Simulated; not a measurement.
# VSb2: experiment and calculation

**The experiment to reproduce.**

From a printed reference work, monograph, for a bulk crystal of VSb2: lattice constant a 6.55 Å; lattice constant c 5.63 Å.

The results are compared with them further down.

These are results of DFT PBEsol, scalar-relativistic, plane waves, PAW, not measurements.

Cutoff 420 eV; k points 8×8×8 on the computed 6-atom cell (Γ-centred); Gaussian smearing, width 0.10 eV; no spin polarisation.

Relaxed structure, symmetry kept:

```
V Sb
1.0
    -3.25764    3.25764    2.75512
     3.25764   -3.25764    2.75512
     3.25764    3.25764   -2.75512
V Sb
2 4
Direct
  0.25000 0.25000 0.00000
  0.75000 0.75000 0.00000
  0.65720 0.15720 0.81440
  0.15720 0.34280 0.50000
  0.34280 0.84280 0.18560
  0.84280 0.65720 0.50000
```

| Property | Result |
| --- | --- |
| Space group | I4/mcm (No. 140) |
| Volume per atom | 19.49 Å³ |
| Formation energy from the elements' standard states (uncorrected) | -0.129 eV/atom |
| Kohn–Sham band gap | none (metal) |
| Density of states at the Fermi level | 5.72 states/eV per cell |
| Löwdin character within 0.5 eV of the Fermi level | V 3d 71 %, Sb 5p 19 % |
| Bulk modulus | 114 GPa |
| Its pressure derivative | 4.7 |
| Bader charges (e) | V (2 in the cell) 0.65, Sb (4 in the cell) -0.32 |

Spin-orbit coupling is left out, which matters for the bands of heavy elements.

A ferromagnetic start lost its moments in a first run, so spin was left out; other magnetic orders weren't tried.

A measured lattice constant a of VSb2 is 6.55 Å (a printed reference work, monograph); the calculated 6.515 Å misses it by -0.5 %. The measured value has few digits, which limits the comparison. Measured lattice constant c of VSb2: 5.63 Å (a printed reference work, monograph). This calculation gives 5.510 Å (-2.1 %). The calculation is for 0 K without zero-point motion.

Cost: 8 of the runs behind this took 1.5 s to 6.1 min of wall time each (median 1.7 min), on 1 to 4 threads of Arm Neoverse V1 or Arm Neoverse V2 (where recorded). Of these: PBEsol fixed-volume relaxation (4 runs), 96 s to 1.8 min each on one thread; PBEsol single point, 2.3 min on one thread; PBEsol cell relaxation, 6.1 min on one thread. The times give a sense of scale, and aren't a controlled comparison. Some hosts were shared with other jobs. The program was a development build.
